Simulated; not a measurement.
## ZnAg: from pressures at one cell to lattice constants

```cif
data_structure
_symmetry_space_group_name_H-M 'Pm-3m'
_symmetry_Int_Tables_number 221
_cell_length_a 3.1560
_cell_length_b 3.1560
_cell_length_c 3.1560
_cell_angle_alpha 90.000
_cell_angle_beta 90.000
_cell_angle_gamma 90.000
_cell_volume 31.43
loop_
_atom_site_label
_atom_site_type_symbol
_atom_site_symmetry_multiplicity
_atom_site_Wyckoff_symbol
_atom_site_fract_x
_atom_site_fract_y
_atom_site_fract_z
_atom_site_occupancy
Zn1 Zn 1 b 0.50000 0.50000 0.50000 1
Ag1 Ag 1 a 0.00000 0.00000 0.00000 1
```

The runs use the primitive cell with vectors (3.156, 0.000, 0.000), (0.000, 3.156, 0.000), (0.000, 0.000, 3.156) Å, to which the k mesh refers.

It takes space group Pm-3m (No. 221, cubic). Conventional cell: a = 3.156 Å, b = 3.156 Å, c = 3.156 Å, α = 90.00°, β = 90.00°, γ = 90.00°. Zn (site symmetry m-3m) has 8 Ag at 2.73 Å as nearest neighbours. Ag (site symmetry m-3m) has 8 Zn at 2.73 Å as nearest neighbours.

The cell is COD entry 9008800, as deposited and not checked against the literature; nothing was relaxed.

All-electron LAPW, scalar-relativistic.

Settings: a Γ-centred 12×12×12 k mesh, Fermi–Dirac smearing of 0.03 eV, basis error target 0.25 meV/atom, no spin polarisation.

With PBE, a Birch–Murnaghan fit over five volumes gives V0 = 16.15 Å³/atom, B0 = 91.7 GPa and B0′ = 5.48. At the listed cell (15.72 Å³/atom) the functionals give these pressures:

```csv
functional,P (GPa)
PBE,2.69
LDA,-8.07
PBEsol,-3.74
r²SCAN,-1.34
```

Q: Taking the stiffness at this cell, B = B0 + B0′P = 106.5 GPa, to hold for all functionals, estimate each one's zero-pressure volume for this shape.

A: Murnaghan's form from the cell, V0 = V (1 − B0′P/B)^(−1/B0′), gives LDA 14.75, PBEsol 15.22, r²SCAN 15.53 Å³/atom, against 16.15 for PBE; in length, LDA -3.0 %, PBEsol -2.0 %, r²SCAN -1.3 % from PBE. Each functional's own stiffness differs, by 20 to 30 % at times, and the shifts of volume are uncertain by as much.

Q: A second LDA run at V/V(cell) = 0.96 gives -4.11 GPa. Use both LDA points to improve its estimate.

A: The mean modulus over that step is −ΔP/Δln V = 97 GPa. A Murnaghan curve with the same B0′ through both points has B0 = 131 GPa and V0 = 14.58 Å³/atom, which replaces the first estimate of 14.75.

Run times: 9 timed runs behind this (inputs of 2 atoms) took 12 to 35 s of wall time each (median 16 s), on one thread of AMD EPYC 7R43 (Zen 3), where recorded. Launch command of the longest: `dft run input.yaml --threads 1 --pin off --max-ram 2048MiB --backend cpu --events-out ev --progress --plain --runs-dir out`. Some hosts were shared, and the program was a development build.
